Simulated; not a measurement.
Relax this structure to zero stress and force, keeping its symmetry:

```cif
data_structure
_symmetry_space_group_name_H-M 'P 1'
_symmetry_Int_Tables_number 1
_cell_length_a 6.0097
_cell_length_b 6.0097
_cell_length_c 6.0097
_cell_angle_alpha 137.032
_cell_angle_beta 137.032
_cell_angle_gamma 62.389
_cell_volume 99.61
loop_
_atom_site_label
_atom_site_type_symbol
_atom_site_fract_x
_atom_site_fract_y
_atom_site_fract_z
_atom_site_occupancy
Sr1 Sr 0.00000 0.00000 0.00000 1
Ge1 Ge 0.62971 0.62971 0.00000 1
Ge2 Ge 0.37029 0.37029 0.00000 1
Pd1 Pd 0.25000 0.75000 0.50000 1
Pd2 Pd 0.75000 0.25000 0.50000 1
```

Computed with an electronic-structure code, DFT PBE, scalar-relativistic, plane waves, PAW.

Cutoff 420 eV; k points 12×12×12 on the computed 5-atom cell (Γ-centred); Gaussian smearing, width 0.10 eV; no spin polarisation.

Task: What does it relax to?

Result: The volume increases by 0.51 Å³/atom to 20.43 Å³/atom, and the energy falls by 3.7 meV/atom. Final structure:
```
CELL_PARAMETERS angstrom
-2.22606 2.22606 5.15339
2.22606 -2.22606 5.15339
2.22606 2.22606 -5.15339
ATOMIC_POSITIONS crystal
Sr 0.00000 0.00000 0.00000
Ge 0.63020 0.63020 0.00000
Ge 0.36980 0.36980 0.00000
Pd 0.25000 0.75000 0.50000
Pd 0.75000 0.25000 0.50000
```

The PBE cell relaxation behind this (5 atoms in its input) took 2.9 min of wall time on one thread (processor not recorded). The command was `dft run input.yaml --threads 1 --pin off --max-ram 2560MiB --backend cpu --events-out ev --progress --plain --runs-dir out`. The program was a development build.
